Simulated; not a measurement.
Crystal: LaSF.

```
La S F
1.0
     4.04380    0.00000    0.00000
     0.00000    4.04380    0.00000
     0.00000    0.00000    7.00410
La S F
2 2 2
Direct
  0.00000 0.50000 0.76995
  0.50000 0.00000 0.23005
  0.00000 0.50000 0.34960
  0.50000 0.00000 0.65040
  0.50000 0.50000 0.00000
  0.00000 0.00000 0.00000
```

```yaml
Program: an electronic-structure code
Task: single point
Functional: PBE
Potentials_or_basis: built-in PAW
Cutoff: "420 eV (not typed: the program's choice for these potentials)"
k_mesh: 7 × 7 × 4
Occupations: fermi-dirac, width 0.05 eV
Spin: no spin polarisation
```

On this cell: pressure 0.9 GPa; largest force 0.146 eV/Å; band gap on the k mesh 1.48 eV, direct.

The same run follows on a disturbed copy (atoms moved at random, drawn with an rms of 0.05 Å):

```
CELL_PARAMETERS angstrom
4.04380 0.00000 0.00000
0.00000 4.04380 0.00000
0.00000 0.00000 7.00410
ATOMIC_POSITIONS crystal
La 0.99667 0.50461 0.77063
La 0.50480 0.99008 0.22893
S 0.98900 0.49805 0.34659
S 0.49854 0.00895 0.64320
F 0.50017 0.50496 0.99145
F 0.00124 0.99912 0.99650
```

Q: What does the disturbed cell give?

A: The energy moves by +4.0 meV/atom; pressure 1.0 GPa; largest force 0.414 eV/Å; band gap on the k mesh 1.50 eV, direct.

Forces in eV/Å, atoms in the order of the input:
```
La   0.042 -0.008 -0.411
La  -0.193  0.190  0.085
S    0.224 -0.029  0.001
S   -0.035 -0.115  0.135
F   -0.032 -0.079  0.156
F   -0.007  0.041  0.033
```

Stress tensor (GPa, compression positive):
```
 0.89 -0.04 -0.03
-0.04  1.12  0.02
-0.03  0.02  1.12
```

Caveats: odd divisions of the mesh miss points on the zone boundary, where band edges often lie, so the gap on the mesh can be too wide; spin-orbit coupling is left out, which moves the levels of the heavy elements.

A k mesh can miss the band edges.

Of two timed runs behind this (PBE single point; inputs of 6 atoms), the shorter took 3.4 s of wall time and the longer 19 s, on 2 threads of AMD EPYC 7B13 (Zen 3). Launch command: `dft run input.yaml --threads 2 --pin off --max-ram 5120MiB --backend cpu --events-out ev --progress --plain --runs-dir out`. The hosts were shared, and the program was a development build.
